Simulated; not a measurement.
The system is Mn.

```
Mn
1.0
     2.48365    0.00000    0.00000
    -1.24182    2.15090    0.00000
     0.00000    0.00000    4.02620
Mn
2
Direct
  0.33333 0.66667 0.25000
  0.66667 0.33333 0.75000
```

This isn't the form of Mn at room conditions, which is a 58-atom cubic cell.

Base run:

* Program: an electronic-structure code
* Functional: PBEsol
* Potentials or basis: built-in PAW
* Cutoff: 420 eV (not typed: the program's choice for these potentials)
* k mesh: 10 × 10 × 6
* Occupations: fermi-dirac, width 0.05 eV
* Spin: collinear spin, ferromagnetic start
* Starting moments: [3.0, 3.0] μB
* Fixed moment: 6 μB

Its results: pressure 48.3 GPa; site moments Mn +2.82 μB.

Task: After a change of settings the same cell gave: pressure 16.3 GPa; site moments Mn +1.89 μB. Which change was it?
A. fixed moment from 6 μB to 10 μB; moments at the start from [3.0, 3.0] to [5.0, 5.0]
B. fixed moment from 6 μB to 2 μB; moments at the start from [3.0, 3.0] to [1.0, 1.0]
C. fixed moment from 6 μB to 16 μB; moments at the start from [3.0, 3.0] to [8.0, 8.0]
D. fixed moment from 6 μB to 4 μB; moments at the start from [3.0, 3.0] to [2.0, 2.0]

Result: D.

Caveats: the total moment is fixed, so each spin has its own Fermi level; the PAW data sets come from PBE, with cores solved anew for the run's functional, which leaves a small shift of forces and pressure; the thresholds are loose for stress; the pressure on the cell as given is tens of GPa (some runs).

Time and hardware: 7 timed runs behind this (PBEsol single point; inputs of 2 atoms) needed 2.1 to 4.3 s of wall time each (median 2.9 s), on 2 threads of Arm Neoverse V1. Launch command: `dft run input.yaml --threads 2 --pin off --max-ram 5632MiB --backend cpu --events-out ev --progress --plain --runs-dir out`. The hosts were shared with other jobs. The program was a development build.
